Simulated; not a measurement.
AlIr:

```
Ir Al
1.0
     2.99455    0.00000    0.00000
     0.00000    2.99455    0.00000
     0.00000    0.00000    2.99455
Ir Al
1 1
Direct
  0.50000 0.50000 0.50000
  0.00000 0.00000 0.00000
```

The cell comes from a database or a generator and needn't be the stable form of this composition.

- Program: an electronic-structure code
- Task: relaxation of cell and atoms
- Functional: BLYP
- Dispersion: D3(BJ)
- Potentials or basis: built-in PAW
- Cutoff: 420 eV (not typed: the program's choice for these potentials)
- k mesh: 9 × 9 × 9
- Occupations: fermi-dirac, width 0.05 eV
- Spin: no spin polarisation

At the start: volume 13.43 Å³/atom.

**Question.** How do energy, volume and symmetry change on relaxing?

**Answer.** It ends after 5 steps and the volume is 13.21 Å³/atom (-1.7 %); space group Pm-3m (No. 221, to 0.05 Å).

The path:
```tsv
step	energy change (eV)	largest force (eV/Å)	volume (Å³)
1	0.0000	0.0000	26.85
2	-0.0048	0.0000	26.22
3	-0.0058	0.0000	26.42
4	-0.0058	0.0000	26.41
5	-0.0056	0.0000	26.41
```

Final structure:
```
Ir Al
1.0
     2.97799    0.00000    0.00000
     0.00000    2.97799    0.00000
     0.00000    0.00000    2.97799
Ir Al
1 1
Direct
  0.50000 0.50000 0.50000
  0.00000 0.00000 0.00000
```

Caveat: the plane-wave basis is chosen anew once the cell has moved, so the energies of steps on either side of that aren't comparable; pairwise dispersion overbinds metals, which lowers pressure and volume; the PAW data sets come from PBE, with cores solved anew for the run's functional, which leaves a small shift of forces and pressure.

Run time: the BLYP+D3(BJ) cell relaxation behind this (2 atoms in its input) took 3.4 s of wall time on 2 threads of Intel Xeon at 2.7 GHz, with a peak memory of 0.33 GiB. Launch command: `dft run input.yaml --threads 2 --pin off --max-ram 5632MiB --backend cpu --events-out ev --progress --plain --runs-dir out`. The host was shared with other jobs. The program was a development build.
